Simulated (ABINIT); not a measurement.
# BeSe (F-43m) in ABINIT: notebook

The runs below take BeSe through band structure, equation of state, with PBEsol, r2SCAN, TB-mBJ, LDA.

Program: ABINIT 10.8.3 (patched build). These are calculated values, not measurements. Logs are shortened: lines on timing, memory, paths and dates and some standing lists are left out, and cuts for length are marked. The log counts tension as positive stress, the text compression.

### 1 The crystal as given

It takes space group F-43m (No. 216, cubic). The conventional cell has a = 5.070 Å, b = 5.070 Å, c = 5.070 Å, α = 90.00°, β = 90.00°, γ = 90.00°. Around Se (site symmetry -43m) lie 4 Be at 2.20 Å. Be (site symmetry -43m) is surrounded by 4 Se at 2.20 Å.

### 2 Band structure, PBEsol

Input file run.abi:

```
ndtset 2

pp_dirpath "./"
pseudos "Se.GGA_PBE-JTH.xml, Be.GGA_PBE-JTH.xml"

acell 3.5850313806 3.5850313806 3.5850313806 Angstrom
rprim
     0.0000000000     0.7071067812     0.7071067812
     0.7071067812     0.0000000000     0.7071067812
     0.7071067812     0.7071067812     0.0000000000
ntypat 2
znucl 34 4
natom 2
typat 1 2
xred
     0.7500000000     0.7500000000     0.7500000000
     0.0000000000     0.0000000000     0.0000000000

ecut 19.0
pawecutdg 38.0
pawxcdev 0

ixc -116133

occopt 3
tsmear 0.00183747

nstep 100

iomode 3
prtwf 0
prteig 0
prtebands 0
enunit 1
prtden1 1

kptopt1 1
ngkpt1 9 9 9
nshiftk1 1
shiftk1 0.0 0.0 0.0
nband1 9
tolvrs1 1.0e-9

iscf2 -2
getden2 1
nband2 15
nbdbuf2 4
tolwfr2 1.0e-11
kptopt2 -9
ndivsm2 6
prteig2 1
prtvol2 -3
kptbounds2
     0.0000000000     0.0000000000     0.0000000000
     0.5000000000     0.0000000000     0.5000000000
     0.5000000000     0.2500000000     0.7500000000
     0.3750000000     0.3750000000     0.7500000000
     0.0000000000     0.0000000000     0.0000000000
     0.5000000000     0.5000000000     0.5000000000
     0.6250000000     0.2500000000     0.6250000000
     0.5000000000     0.2500000000     0.7500000000
     0.5000000000     0.5000000000     0.5000000000
     0.3750000000     0.3750000000     0.7500000000
```

Potentials or basis: JTH PAW PBE v2.0.

Started as:

```console
$ abinit run.abi > log 2>&1
```

run.abo:

```text
.Version 10.8.3 of ABINIT
 DATASET    1 : space group F-4 3 m (#216); Bravais cF (face-center cubic)
================================================================================
 Values of the parameters that define the memory need for DATASET  1.
     intxc =       0    ionmov =       0      iscf =      17    lmnmax =       8
     lnmax =       4     mgfft =      30  mpssoang =       2    mqgrid =    3001
     natom =       2  nloc_mem =       2    nspden =       1   nspinor =       1
    nsppol =       1      nsym =      24    n1xccc =       1    ntypat =       2
    occopt =       3   xclevel =       2
       mpw =         889          nfft =       27000          nkpt =          35
 PAW method is used; the additional fine FFT grid is defined by:
   mgfftf=        40    nfftf =     64000
================================================================================
================================================================================

 DATASET    2 : space group F-4 3 m (#216); Bravais cF (face-center cubic)
================================================================================
 Values of the parameters that define the memory need for DATASET  2.
     intxc =       0    ionmov =       0      iscf =      -2    lmnmax =       8
     lnmax =       4     mgfft =      30  mpssoang =       2    mqgrid =    3001
     natom =       2  nloc_mem =       2    nspden =       1   nspinor =       1
    nsppol =       1      nsym =      24    n1xccc =       1    ntypat =       2
    occopt =       3   xclevel =       2
       mpw =         893          nfft =       27000          nkpt =         103
 PAW method is used; the additional fine FFT grid is defined by:
   mgfftf=        40    nfftf =     64000
================================================================================
================================================================================

--------------------------------------------------------------------------------
------------- Echo of variables that govern the present computation ------------
--------------------------------------------------------------------------------
 -outvars: echo values of preprocessed input variables --------
            acell      6.7747274621E+00  6.7747274621E+00  6.7747274621E+00 Bohr
              amu      7.89600000E+01  9.01218200E+00
             ecut      1.90000000E+01 Hartree
           enunit           1
           getden1          0
           getden2          1
             iscf1         17
             iscf2         -2
              ixc     -116133
           jdtset        1    2
           kptopt1          1
           kptopt2         -9
         kptrlatt        9    0    0      0    9    0      0    0    9
          kptrlen1     6.09725472E+01
          kptrlen2     3.00000000E+01
            natom           2
            nband1          9
            nband2         15
           nbdbuf1          0
           nbdbuf2          4
           ndtset           2
           ndivsm1          0
           ndivsm2          6
            ngfft          30      30      30
          ngfftdg          40      40      40
             nkpt1         35
             nkpt2        103
            nstep         100
             nsym          24
           ntypat           2
           occopt           3
        pawecutdg      3.80000000E+01 Hartree
         pawxcdev           0
        prtebands           0
           prteig1          0
           prteig2          1
           prtvol1          0
           prtvol2         -3
[... 252 lines left out ...]
  is sufficient for exact treatment of convolution.
  Such a large boxcut is a waste : you could raise ecut
  e.g. ecut=   24.245583 Hartrees makes boxcut=2

 Fine grid specifications (used for densities):

 getcut: wavevector=  0.0000  0.0000  0.0000  ngfft=  40  40  40
         ecut(hartree)=     38.000   => boxcut(ratio)=   2.12770
--------------------------------------------------------------------------------

================================================================================
 Non-SCF case, kpt    1 (  0.00000  0.00000  0.00000), residuals and eigenvalues=
  6.45E-12  8.52E-12  4.47E-13  6.95E-12  7.31E-12  2.29E-12  1.93E-12  2.37E-12
  8.77E-12  2.71E-12  9.15E-12  1.68E-12  1.35E-12  3.35E-12  3.23E-12
 -3.5674E+00 -4.5799E-01  6.0684E-02  6.0684E-02  6.0684E-02  2.2819E-01
  2.4370E-01  2.4370E-01  2.4370E-01  5.1242E-01  5.2920E-01  5.2920E-01
  6.0182E-01  6.0182E-01  6.0182E-01
 Non-SCF case, kpt    2 (  0.02941  0.00000  0.02941), residuals and eigenvalues=
  7.21E-12  1.95E-12  2.66E-12  2.78E-12  4.09E-12  1.55E-12  3.46E-12  1.21E-12
  9.27E-12  9.06E-12  5.14E-12  1.44E-12  3.15E-12  5.91E-12  3.28E-12
 -3.5674E+00 -4.5753E-01  5.7636E-02  5.9016E-02  5.9016E-02  2.2963E-01
  2.4483E-01  2.4613E-01  2.4613E-01  5.1119E-01  5.1983E-01  5.2991E-01
[... 593 lines left out ...]
  3.5245E-01  3.9319E-01  3.9838E-01  4.7356E-01  5.3354E-01  6.6870E-01
  7.1847E-01  8.0630E-01  8.5107E-01
 Non-SCF case, kpt  102 (  0.38750  0.38750  0.72500), residuals and eigenvalues=
  2.76E-12  4.60E-12  1.38E-12  3.11E-12  8.92E-13  2.09E-12  1.21E-12  1.06E-12
  3.65E-12  3.62E-12  4.23E-12  3.85E-12  7.22E-12  1.76E-08  1.65E-07
 -3.5674E+00 -3.8741E-01 -1.1947E-01 -9.7348E-02 -2.2457E-02  1.9785E-01
  3.3186E-01  4.1198E-01  4.2382E-01  4.7046E-01  5.3535E-01  6.7089E-01
  7.4746E-01  8.1739E-01  8.3808E-01
 Non-SCF case, kpt  103 (  0.37500  0.37500  0.75000), residuals and eigenvalues=
  4.56E-12  1.98E-12  3.00E-12  3.15E-12  3.19E-12  4.96E-12  3.67E-12  1.81E-12
  3.38E-12  7.45E-12  4.59E-12  2.89E-12  5.79E-12  9.28E-08  1.49E-06
 -3.5674E+00 -3.8634E-01 -1.1850E-01 -9.7860E-02 -2.6191E-02  1.9238E-01
  3.1214E-01  4.2623E-01  4.4161E-01  4.7582E-01  5.4426E-01  6.6819E-01
  7.6409E-01  8.1487E-01  8.3901E-01

--- !ResultsGS
iteration_state: {dtset: 2, }
comment   : Summary of ground state results
lattice_vectors:
- [  0.0000000,   4.7904557,   4.7904557, ]
- [  4.7904557,   0.0000000,   4.7904557, ]
- [  4.7904557,   4.7904557,   0.0000000, ]
lattice_lengths: [   6.77473,    6.77473,    6.77473, ]
lattice_angles: [ 60.000,  60.000,  60.000, ] # degrees, (23, 13, 12)
lattice_volume:   2.1986722E+02
convergence: {deltae:  0.000E+00, res2:  0.000E+00, residm:  9.999E-12, diffor:  0.000E+00, }
etotal    :  -2.43211267E+01
entropy   :   0.00000000E+00
fermie    :   1.05390516E-01
cartesian_stress_tensor: null
pressure_GPa: null
xred      :
- [  7.5000E-01,   7.5000E-01,   7.5000E-01, Se]
- [  0.0000E+00,   0.0000E+00,   0.0000E+00, Be]
cartesian_forces: null
force_length_stats: {min: null, max: null, mean: null, }
...

 Integrated electronic density in atomic spheres:
 ------------------------------------------------
 Atom  Sphere_radius  Integrated_density
    1        2.21132          4.09923799
    2        1.60728          2.56597277

================================================================================

 ----iterations are completed or convergence reached----

 Mean square residual over all n,k,spin=   40.694E-13; max=  99.988E-13
 reduced coordinates (array xred) for    2 atoms
       0.750000000000      0.750000000000      0.750000000000
       0.000000000000      0.000000000000      0.000000000000

 cartesian coordinates (angstrom) at end:
    1      3.80250000005559     3.80250000005559     3.80250000005559
    2      0.00000000000000     0.00000000000000     0.00000000000000
 length scales=  6.774727462119  6.774727462119  6.774727462119 bohr
              =  3.585031380600  3.585031380600  3.585031380600 angstroms
 Eigenvalues (   eV  ) for nkpt= 103  k points:
 kpt#   1, nband= 15, wtk=  1.00000, kpt=  0.0000  0.0000  0.0000 (reduced coord)
 -97.07352  -12.46248    1.65129    1.65129    1.65129    6.20926    6.63133    6.63133
   6.63133   13.94378   14.40018   14.40018   16.37622   16.37622   16.37622
 kpt#   2, nband= 15, wtk=  1.00000, kpt=  0.0294  0.0000  0.0294 (reduced coord)
 -97.07346  -12.45013    1.56835    1.60592    1.60592    6.24854    6.66230    6.69745
   6.69745   13.91006   14.14525   14.41963   16.41271   16.41271   16.66999
 kpt#   3, nband= 15, wtk=  1.00000, kpt=  0.0588  0.0000  0.0588 (reduced coord)
 -97.07347  -12.41323    1.33840    1.47741    1.47741    6.28050    6.82003    6.88801
   6.88801   13.33812   14.16900   14.47796   16.52225   16.52225   17.22461
 kpt#   4, nband= 15, wtk=  1.00000, kpt=  0.0882  0.0000  0.0882 (reduced coord)
 -97.07351  -12.35225    1.00307    1.28452    1.28452    6.22393    7.13531    7.18374
   7.18374   12.61444   14.36899   14.57510   16.70509   16.70509   17.75306
 kpt#   5, nband= 15, wtk=  1.00000, kpt=  0.1176  0.0000  0.1176 (reduced coord)
 -97.07352  -12.26796    0.60294    1.04918    1.04918    6.10789    7.51421    7.56195
   7.56195   11.94929   14.64196   14.71093   16.96153   16.96153   18.19457
 kpt#   6, nband= 15, wtk=  1.00000, kpt=  0.1471  0.0000  0.1471 (reduced coord)
 -97.07346  -12.16155    0.16772    0.79082    0.79082    5.95745    7.84499    8.00218
[... 278 lines left out ...]
 -97.07341  -10.73053   -3.82318   -1.59345   -0.18350    5.99396    9.26948    9.55754
  10.89832   13.16220   14.78797   17.47096   18.32366   20.92946   23.30895
 kpt# 100, nband= 15, wtk=  1.00000, kpt=  0.4125  0.4125  0.6750 (reduced coord)
 -97.07342  -10.65879   -3.63220   -2.02092   -0.34154    5.76876    9.87970   10.13029
  10.41189   13.01748   14.60700   17.96053   18.80345   21.47082   23.57554
 kpt# 101, nband= 15, wtk=  1.00000, kpt=  0.4000  0.4000  0.7000 (reduced coord)
 -97.07345  -10.59342   -3.42847   -2.39001   -0.48596    5.56291    9.59059   10.69927
  10.84043   12.88615   14.51845   18.19612   19.55054   21.94043   23.15872
 kpt# 102, nband= 15, wtk=  1.00000, kpt=  0.3875  0.3875  0.7250 (reduced coord)
 -97.07345  -10.54210   -3.25094   -2.64897   -0.61109    5.38378    9.03048   11.21051
  11.53274   12.80178   14.56763   18.25585   20.33948   22.24229   22.80522
 kpt# 103, nband= 15, wtk=  1.00000, kpt=  0.3750  0.3750  0.7500 (reduced coord)
 -97.07345  -10.51275   -3.22457   -2.66292   -0.71270    5.23495    8.49363   11.59821
  12.01677   12.94762   14.81006   18.18228   20.79183   22.17370   22.83072

== END DATASET(S) ==============================================================
================================================================================

 -outvars: echo values of variables after computation  --------
            acell      6.7747274621E+00  6.7747274621E+00  6.7747274621E+00 Bohr
           etotal1    -2.4321126696E+01
            fcart1    -0.0000000000E+00 -0.0000000000E+00 -0.0000000000E+00
                      -0.0000000000E+00 -0.0000000000E+00 -0.0000000000E+00
            rprim      0.0000000000E+00  7.0710678120E-01  7.0710678120E-01
                       7.0710678120E-01  0.0000000000E+00  7.0710678120E-01
                       7.0710678120E-01  7.0710678120E-01  0.0000000000E+00
           strten1    -1.0113040648E-04 -1.0113040648E-04 -1.0113040648E-04
                       0.0000000000E+00  0.0000000000E+00  0.0000000000E+00
           xangst      3.8025000001E+00  3.8025000001E+00  3.8025000001E+00
                       0.0000000000E+00  0.0000000000E+00  0.0000000000E+00
             xred      7.5000000000E-01  7.5000000000E-01  7.5000000000E-01
                       0.0000000000E+00  0.0000000000E+00  0.0000000000E+00
 Calculation completed.
```

Wall time 31 s (1 thread of Arm Neoverse V2, shared host); peak memory 0.12 GiB.

What came out:

* Free energy: -661.8116 eV
* Pressure: 3.0 GPa
* Band gap on the k mesh: 2.46 eV, indirect (least direct gap 4.56 eV)
* Band gap along the path: 2.37 eV, indirect (least direct gap 4.56 eV)
* Valence electrons inside the program's atomic spheres: Se 4.10; Be 2.57

Levels at the corners of the path, in eV from the valence-band top:
```csv
point,band 3,band 4,band 5,band 6,band 7,band 8
Γ,0.00,0.00,0.00,4.56,4.98,4.98
X,-5.33,-2.83,-2.83,2.37,4.08,12.11
W,-4.59,-4.08,-3.55,6.06,7.26,7.31
K,-4.88,-4.31,-2.36,3.58,6.84,9.95
Γ,0.00,0.00,0.00,4.56,4.98,4.98
L,-6.04,-1.14,-1.14,4.42,5.93,5.93
U,-4.88,-4.31,-2.36,3.58,6.84,9.95
W,-4.59,-4.08,-3.55,6.06,7.26,7.31
L,-6.04,-1.14,-1.14,4.42,5.93,5.93
K,-4.88,-4.31,-2.36,3.58,6.84,9.95
```

Caveat: the PAW data sets were made with another functional, which shifts forces and pressure a little; the mesh misses the band edges, which the band path finds closer together.

(Continued in part 2 of 2.)
